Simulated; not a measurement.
# BP, space group P6_3mc: a comparison of functionals at one structure

Program: an electronic-structure code through its Python package.

`xc_bp.py`:
```python
"""One structure of BP under several functionals."""

import csv

import dft as az
from ase import Atoms

FILLING = "Fermi-Dirac"
SIGMA = 0.05
KMESH = (12, 12, 4)
MAX_ITERATIONS = 95


def main() -> None:
    atoms = Atoms(
        ["B", "B", "P", "P"],
        scaled_positions=[
            (2 / 3, 1 / 3, 0.500407),
            (1 / 3, 2 / 3, 0.000407),
            (2 / 3, 1 / 3, 0.874593),
            (1 / 3, 2 / 3, 0.374593),
        ],
        cell=[
            (3.188316, 0.0, 0.0),
            (-1.594158, 2.761162, 0.0),
            (0.0, 0.0, 5.290074),
        ],
        pbc=True,
    )
    xtal = az.Crystal.from_ase(atoms)

    base = (
        xtal.calculation()
        .occupations(FILLING, width=SIGMA)
        .basis(48 * az.Ry)
        .kpoints(*KMESH)
        .scf(max_iterations=MAX_ITERATIONS)
        .stress()
    )

    rows = []
    for value in ["blyp", "pbesol", "r2scan"]:
        data = base.functional(value).run(threads=1, pin="off").report
        rows.append((value, data["free_energy_ev"] / len(data["lattice"]["sites"]), data["n_iterations"], sum(data["stress_gpa"][i][i] for i in range(3)) / 3, data["n_kpoints"]))

    with open("xc.csv", "w", newline="") as handle:
        writer = csv.writer(handle)
        writer.writerow(["functional", "F/atom (eV)", "iterations", "P (GPa)", "k-points"])
        writer.writerows([round(v, 5) if isinstance(v, float) else v for v in row] for row in rows)
    print(open("xc.csv").read())


if __name__ == "__main__":
    main()
```

```console
$ python xc_bp.py
functional,F/atom (eV),iterations,P (GPa),k-points
blyp,-458.38499,6,6.65336,57
pbesol,-446.78606,6,-1.45641,57
r2scan,-458.33042,6,0.44503,57
```

From lowest to highest: PBEsol (-1.5 GPa), r2SCAN (0.4 GPa) and BLYP (6.7 GPa). At a fixed cell a lower pressure usually means a smaller equilibrium volume, so PBEsol prefers the smallest cell and BLYP the largest.

Pressure is positive in compression. This cell is a computed structure, which may not be the phase found in nature. Total energies of different functionals can't be compared; pressures, moments and gaps at this one structure can. The whole script took 21 s on 1 thread of Arm Neoverse V2, on a shared host, peak memory 0.56 GiB.
